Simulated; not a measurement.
## What is wrong with this input? (Hf3N2)

Someone meant to compute Hf3N2 with r2SCAN, plane waves and PAW and wrote this input.

```yaml
crystal:
  lattice:
    - [1.5994260774, 0.9234290764, 7.7548432223]
    - [-1.5994260774, 0.9234290764, 7.7548432223]
    - [0.0, -1.8468581527, 7.7548432223]
  atoms:
    - { symbol: Hf, position: [0.77941866, 0.77941866, 0.77941866] }
    - { symbol: Hf, position: [0.22058134, 0.22058134, 0.22058134] }
    - { symbol: Hf, position: [0.0, 0.0, 0.0] }
    - { symbol: "N", position: [0.61191553, 0.61191553, 0.61191553] }
    - { symbol: "N", position: [0.38808447, 0.38808447, 0.38808447] }
basis:
  ecutwfc: 500
kpoints:
  mp_grid: { grid: [12, 12, 12] }
hamiltonian:
  xc: r2scan
scf:
  occupations: { method: gaussian, width: 0.1 }
  max_iter: 2
  convergence: { accept_max_iter: true }
  initial_density: { chi_scale: 0, normalization: atom }
output:
  forces: true
  stress: true
  eigenvalues: true
```

Command:

```bash
dft run input.yaml --threads 1 --pin off --max-ram 2560MiB --backend cpu --events-out ev --progress --plain --runs-dir out
```

From the log (HF is the Harris–Foulkes energy, dr2 the density residual in eV):

```text
Warning: output.stress: scf.convergence.accept_max_iter lets an SCF close with its threshold on dr2 unmet. What such a close leaves in the stress no threshold then bounds, and a free energy that looks settled does not show it. To mend it, remove scf.convergence.accept_max_iter
basis.fft_grid_basis auto: the FFT boxes are laid along the combinations [[1, 0, -1], [0, 1, -1], [0, 0, 1]] of the cell's own vectors, 3.199, 3.199 and 7.972 Å long. The dense box has 24×24×60 points. Along the cell's own vectors, as sized, it would have 60×60×60, 6.25 times as many. Of the 12 symmetry operations that the crystal satisfies within crystal.symmetry.tolerance (time reversal apart …
Pseudopotential: Hf, paw, valence charge 26, recommended cutoff 500 eV (meta_gga)
Pseudopotential: N, paw, valence charge 5, recommended cutoff 500 eV (meta_gga)
Crystal: 5 atoms, lattice volume = 68.721 Å³
Basis set: ecut = 500 eV, 1733 PW (Γ), FFT grids on a1−a3, a2−a3, a3, exchange–correlation on 96×96×240 points (64 copies of the dense FFT grid, shifted against one another)
Bands: 53, of which v1, the nominal top of the filled ones, is band 44 counted from 1 (43 counted from 0)
Symmetry: 12 space group operations
Space group: R-3m (ITA 166), of the structure as read, at distance tolerance 4.1e-5 Å
k-points: 189 of 1728
PAW frozen core: Hf, regenerated for the run's functional (the file was generated under x = pbe(κ = 0.804, μ = 0.2195), c = pbe(β = 0.0667))
PAW frozen core: N, regenerated for the run's functional (the file was generated under x = pbe(κ = 0.804, μ = 0.2195), c = pbe(β = 0.0667))
Initial density: superposition of atomic densities
SCF iter   1: HF=-47979.625079 eV  Δρ=1.21e-1  dr2=1.33e1  dr2_τ=1.47e0
SCF iter   2: F=-47976.032440 eV  HF=-47977.028479 eV  Δρ=4.77e-2  dr2=1.99e0  dr2_τ=2.61e-1
stopped at the declared iteration budget: scf.max_iter = 2 spent with dr2 = 2.0e0 eV against the standard gate 1.0e-7 eV (scf.convergence.accept_max_iter; the run is reported unconverged — every observable carries the unconverged density's error)
SCF 1 stopped at its iteration budget after 2 iterations (unconverged): F = -47976.032440 eV  dr2 = 1.99e0
SCF stopped at the declared iteration budget after 2 iterations (unconverged)
the last check of whether an eigenvalue changes by more than its tolerance under the output density was not made (not_closed_by_the_thresholds)
Free energy (F): -47976.032440 eV
E sigma→0 (E₀):  -47976.029626 eV
Entropy (-TS):   -0.005627 eV (-1.125 meV/atom)
Fermi energy:    21.999482 eV
--- Forces (eV/Å), atoms counted from 1 ---
  atom   1  Hf     0.00000000    -0.00000000    -0.00914511
  atom   2  Hf     0.00000000     0.00000000     0.00914511
  atom   3  Hf    -0.00000000     0.00000000    -0.00000000
  atom   4  N      0.00000000    -0.00000000    -0.18686816
  atom   5  N      0.00000000     0.00000000     0.18686816
--- Stress (GPa, compression-positive) ---
        7.185840       0.000000      -0.000000
        0.000000       7.185840      -0.000000
       -0.000000      -0.000000       6.107526
  P = ⅓ Tr σ = 6.8264 GPa (68.264 kbar)
```

**Question.** What is the cause?
A. No empty bands beside a smearing
B. Starting moments far too small
C. An unconverged density accepted at the iteration limit
D. No spin polarisation on a magnet
E. A smearing that washes the moments out

**Answer.** C. The numbers come from a density that isn't self-consistent. The cure is a higher limit and no acceptance.

Fix (which also takes the starting density of the reference run):

```diff
 scf:
-  max_iter: 2
-  convergence: { accept_max_iter: true }
-  initial_density: { chi_scale: 0, normalization: atom }
```

The mended run converges, with a pressure of 1.99 GPa, a largest force of 0.131 eV/Å, no gap.

The mended run took 65 s on 1 thread of Oxide Virtual Turin-like Processor (Zen 5) (shared host), peak memory 0.96 GiB.